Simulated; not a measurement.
# ScF$_{3}$: what symmetry allows forces and stress to be

```xyz
4
Lattice="3.9250 0.0802 0.0802 0.0802 3.8877 0.0025 0.0802 0.0025 3.8877" Properties=species:S:1:pos:R:3 pbc="T T T"
Sc    0.0194   -0.0416   -0.0416
F     2.2796    0.1915    0.1915
F    -0.1281    1.8039    0.0315
F    -0.1281    0.0315    1.8039
```

These are results of an electronic-structure code, DFT PBE, scalar-relativistic, plane waves, PAW, not measurements.

Plane waves to 420 eV, a k mesh through Γ of 6×6×6 on the computed 4-atom cell and Gaussian smearing (0.02 eV); no spin polarisation.

This distorted cell has space group Cm, with 2 operations.

Without a calculation: in which directions can each atom feel a force?

A force must be left unchanged by every operation that keeps its atom in place, so it lies in the space that those operations leave fixed. Atoms that the group maps onto each other feel forces of one size.
| atom | site symmetry | operations at the site | equivalent to atom | allowed force (Cartesian) |
| --- | --- | --- | --- | --- |
| Sc1 | m | 2 | 1 | in the plane normal to (0.00, 0.71, -0.71) |
| F2 | m | 2 | 2 | in the plane normal to (0.00, 0.71, -0.71) |
| F3 | 1 | 1 | 3 | any direction |
| F4 | 1 | 1 | 3 | any direction |

That leaves 7 independent force components of 12, tied by 2 conditions that the forces sum to zero, so 5 remain. A relaxation in this cell that keeps the symmetry moves the atoms in these directions alone.

And the stress tensor?

It must be invariant under the point group, which leaves 4 independent components: yy = zz, xz = xy.

Do the computed values obey this?

Yes. Forces (eV/Å):
```
Sc1  6.487 -2.333 -2.333
F2  -8.413 -0.209 -0.209
F3   0.963  2.918 -0.376
F4   0.963 -0.376  2.918
```

Stress (GPa, compression positive, xx yy zz yz xz xy): 34.95 20.55 20.55 -0.06 -1.28 -1.28. The program imposes the same operations on density, forces and stress, so this confirms the analysis and is no independent test of the calculation.

Timing: the PBE single point behind this (4 atoms in its input) took 16 s (wall time) on one thread (processor not recorded). Launch command: `dft run input.yaml --threads 1 --pin off --max-ram 1331MiB --backend cpu --events-out ev --progress --plain --runs-dir out`. The program was a development build.
